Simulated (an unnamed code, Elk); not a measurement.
# Si2W: Kohn–Sham core eigenvalues

```yaml
crystal:
  lattice:
    - [-1.60600, 1.60600, 3.94000]
    - [1.60600, -1.60600, 3.94000]
    - [1.60600, 1.60600, -3.94000]
  atoms:
    - { symbol: Si, position: [0.33300, 0.33300, 0.00000] }
    - { symbol: Si, position: [0.66700, 0.66700, 0.00000] }
    - { symbol: W, position: [0.00000, 0.00000, 0.00000] }
```

Atom numbers follow the list: Si1, Si2, W3.

The cell is COD entry 1010283, as deposited and not checked against the literature; nothing was relaxed. It differs from other determinations.

All numbers below come from DFT, PBE, all-electron APW+lo, Dirac cores, scalar-relativistic bands in Elk 11.2.3 with local patches.

Sampling and basis: a Γ-centred 14×14×14 k mesh, Fermi–Dirac smearing of 0.0272 eV, R·Kmax = 8 on the mean sphere radius, lmax = 10, no spin polarisation; local orbitals for empty d or f shells were added to the species files; the unnamed code's LAPW agrees with Elk's plain run of this crystal in finding no gap (where the two part, Elk's levels and gaps are left out).

Levels are Kohn–Sham eigenvalues in eV below the Fermi level. Cores are solved by the Dirac equation on point nuclei, without Breit or QED terms; the bands are scalar-relativistic. These are initial-state values: measured binding energies are usually larger (except deep s levels of the heaviest atoms), while splittings and shifts carry over better.

Si1 (sphere radius 2.01 bohr, 11.82 e inside): 1s 1780.82, 2s 134.61, 2p1/2 91.09, 2p3/2 90.44
W3 (sphere radius 2.55 bohr, 72.38 e inside): 1s 69396.1, 2s 11965.4, 2p1/2 11440.8, 2p3/2 10087.8, 3s 2751.8, 3p1/2 2518.5, 3p3/2 2225.9, 3d3/2 1833.56, 3d5/2 1769.94, 4s 563.73, 4p1/2 466.98, 4p3/2 399.17, 4d3/2 240.43, 4d5/2 227.94

Problem. What are the spin–orbit splittings of the core shells of W3?

Solution. 2p 1353.0 eV, 3p 292.6 eV, 3d 63.6 eV, 4p 67.8 eV, 4d 12.5 eV.

Shifts from these values (positive: deeper below the Fermi level) under changes of the run:

```csv
change,Si1 1s (eV),Si1 2p3/2 (eV),W3 1s (eV),W3 4d5/2 (eV)
volume scaled by 0.96,-0.09,-0.06,-0.13,-0.11
volume scaled by 0.99,-0.02,-0.01,-0.03,-0.03
volume scaled by 1.02,+0.04,+0.02,+0.06,+0.05
volume scaled by 1.06,+0.10,+0.06,+0.16,+0.14
volume scaled by 0.94,-0.14,-0.09,-0.20,-0.17
volume scaled by 0.98,-0.04,-0.03,-0.06,-0.05
volume scaled by 1.01,+0.02,+0.01,+0.03,+0.03
volume scaled by 1.04,+0.07,+0.04,+0.11,+0.10
```

Wall-clock times with 3 atoms in the input: unnamed code, 3.5 min on one thread. Some hosts were shared, so the times are rough. The unnamed code was a development build.
